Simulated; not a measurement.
Crystal: Li.

```
Li
1.0
    -1.75465    1.75465    1.75465
     1.75465   -1.75465    1.75465
     1.75465    1.75465   -1.75465
Li
1
Direct
  0.00000 0.00000 0.00000
```

```yaml
Program: an electronic-structure code
Task: relaxation of cell and atoms
Functional: revPBE
Dispersion: D3(BJ)
Potentials_or_basis: all-electron LAPW, scalar-relativistic
Basis_error_allowed: 0.001 eV/atom
k_mesh: 11 × 11 × 11
Occupations: fermi-dirac, width 0.05 eV
Spin: no spin polarisation
```

At the start: volume 21.61 Å³/atom.

Problem. Where does the relaxation end?

Solution. Over 6 steps the energy falls by 37.8 meV/atom and the volume is 17.38 Å³/atom (-19.6 %); space group Im-3m (No. 229, to 0.05 Å).

The path:
| step | energy change (eV) | largest force (eV/Å) | volume (Å³) |
| --- | --- | --- | --- |
| 1 | 0.0000 | 0.0000 | 21.61 |
| 2 | -0.0233 | 0.0000 | 19.85 |
| 3 | -0.0374 | 0.0000 | 17.01 |
| 4 | -0.0378 | 0.0000 | 17.44 |
| 5 | -0.0378 | 0.0000 | 17.38 |
| 6 | -0.0378 | 0.0000 | 17.38 |

Final structure:
```xyz
1
Lattice="-1.6319 1.6319 1.6319 1.6319 -1.6319 1.6319 1.6319 1.6319 -1.6319" Properties=species:S:1:pos:R:3 pbc="T T T"
Li    0.0000    0.0000    0.0000
```

The cell as given is a measured one (21.61 Å³/atom); revPBE+D3(BJ) puts the equilibrium volume -19.6 % from it, thermal expansion not counted.

Caveat: the volume moved by over 15 %; the volume moved by -20 % from the deposited cell, more than functionals usually miss.

Run time: the revPBE+D3(BJ) cell relaxation behind this took 1.8 s of wall time on one thread of Arm Neoverse V2, with a peak memory of 0.18 GiB. Command: `dft run input.yaml --threads 1 --pin off --max-ram 3072MiB --backend cpu --events-out ev --progress --plain --runs-dir out`. The host was shared with other jobs. The program was a development build.
